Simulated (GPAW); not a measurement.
# Al2Cu: relaxation of cell and atoms with PBEsol

The system is Al2Cu.

```
Cu Al
1.0
    -2.03034    2.03034    2.85109
     2.03034   -2.03034    2.85109
     2.03034    2.03034   -2.85109
Cu Al
1 2
Direct
  0.50000 0.50000 0.00000
  0.25000 0.75000 0.50000
  0.75000 0.25000 0.50000
```

The cell comes from a database or a generator and needn't be the stable form of this composition.

```json
{
 "Program": "GPAW 26.7.0",
 "Task": "relaxation of cell and atoms",
 "Functional": "PBEsol",
 "Potentials or basis": "PAW data sets generated in the run's folder for this functional",
 "Cutoff": "600 eV",
 "Basis": "pw",
 "k mesh": "7 × 7 × 7",
 "Occupations": "fermi-dirac, width 0.05 eV",
 "Spin": "no spin polarisation",
 "Maxiter": "150",
 "Optimizer": "BFGS",
 "Fmax": "0.02 eV/Å",
 "Max steps": "60",
 "Convergence": "density=1e-05 forces=0.0001"
}
```

| Quantity | Value |
| --- | --- |
| Relaxed volume | 15.73 Å³/atom |
| Relaxed cell | a = 4.057 Å, b = 4.057 Å, c = 4.057 Å, α = 120.00°, β = 120.00°, γ = 90.00° |
| Space group after relaxing (to 0.05 Å) | Fm-3m (No. 225) |
| Energy gained by relaxing | 0.3 meV/atom |
| Ionic steps | 5 |
| Pressure after relaxing | 0.0 GPa |
| Band gap on the k mesh | none (metal or under the smearing width) |

Step by step:
| step | energy change (eV) | largest force (eV/Å) | pressure (GPa) | volume (Å³) |
| --- | --- | --- | --- | --- |
| 1 | 0.0000 | 0.0000 | 0.40 | 47.01 |
| 2 | -0.0001 | 0.0000 | 0.34 | 47.04 |
| 3 | -0.0008 | 0.0000 | -0.17 | 47.27 |
| 4 | -0.0008 | 0.0000 | -0.16 | 47.27 |
| 5 | -0.0009 | 0.0000 | -0.03 | 47.20 |

Final structure:
```yaml
crystal:
  lattice:
    - [-2.02827, 2.02827, 2.86863]
    - [2.02827, -2.02827, 2.86863]
    - [2.02827, 2.02827, -2.86863]
  atoms:
    - { symbol: Cu, position: [0.50000, 0.50000, 0.00000] }
    - { symbol: Al, position: [0.25000, 0.75000, 0.50000] }
    - { symbol: Al, position: [0.75000, 0.25000, 0.50000] }
```

Levels at points of the mesh, in eV from the Fermi level:
| k point | band 6 | band 7 | band 8 | band 9 | band 10 | band 11 | band 12 | band 13 |
| --- | --- | --- | --- | --- | --- | --- | --- | --- |
| (0.00, 0.00, 0.00) | -4.00 | 2.94 | 2.94 | 2.94 | 2.99 | 2.99 | 2.99 | 4.35 |

Run time: 110 s on 1 thread of Arm Neoverse V1, on a shared host, peak memory 0.26 GiB.

Caveat: with this Cu data set, volumes or pressures lay over 1.5 % or 2 GPa off other programs in two to four cells of ten; the real-space grid changes only in steps as the cell moves.
